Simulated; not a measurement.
H₂O₂ on several surfaces: where does it stick?

Plane-wave DFT, PBE+D3(BJ), scalar-relativistic PAW potentials, cutoff 420 eV, no spin-orbit coupling; no spin polarisation. One H₂O₂ on the relaxed slab of each surface, relaxed from 2 to 3 starts; the lowest end is kept. E_ads counts from the clean slab and the free molecule, negative is bound, no zero-point or thermal terms.

```csv
surface,area per molecule (Å²),slab thickness (Å)
"Cu (Fm-3m)(100), top plane Cu",25,5.3
"W (Im-3m)(100), top plane W",40,4.7
"BN (P6_3/mmc)(001), top plane BN",49,3.3
```

Question: Order the surfaces by binding, and say what becomes of the molecule.

Answer:
```csv
surface,E_ads (eV),ends as,lowest atom over the slab (Å)
"W (Im-3m)(100), top plane W",-7.09,HO + HO,1.60
"Cu (Fm-3m)(100), top plane Cu",-4.26,HO + HO,1.44
"BN (P6_3/mmc)(001), top plane BN",-0.22,one piece,2.18
```

Question: What does that mean for selective growth or etching at 400 K?

Answer: Where it stays in one piece the residence time is τ = 10⁻¹³ s × exp(−E_ads/k_BT): BN (P6_3/mmc)(001), top plane BN 10^-10 s. Where it came apart without a barrier in the relaxation, the energy is that of a reaction, and the way back is recombination. The spread of 6.87 eV between the strongest and the weakest surface is 199 k_BT, which favours W (Im-3m)(100), top plane W. Selectivity in a process also hangs on barriers, coverage, defects and the groups that really cover the surface; few starts were tried, so lower ends can exist.

Spin-orbit coupling, left out, matters for the members with heavy elements. Spin was left out for Cu (Fm-3m)(100), top plane Cu, W (Im-3m)(100), top plane W, where a magnetic state may lie lower. Slabs are thin, meshes coarse (errors of a tenth or two of an eV), and their faces ideal or simply closed, not reconstructed as in a reactor.

Cost: about 350 core-minutes for the runs cited, on Intel Xeon 6975P-C (Granite Rapids), Arm Neoverse V2 (shared hosts).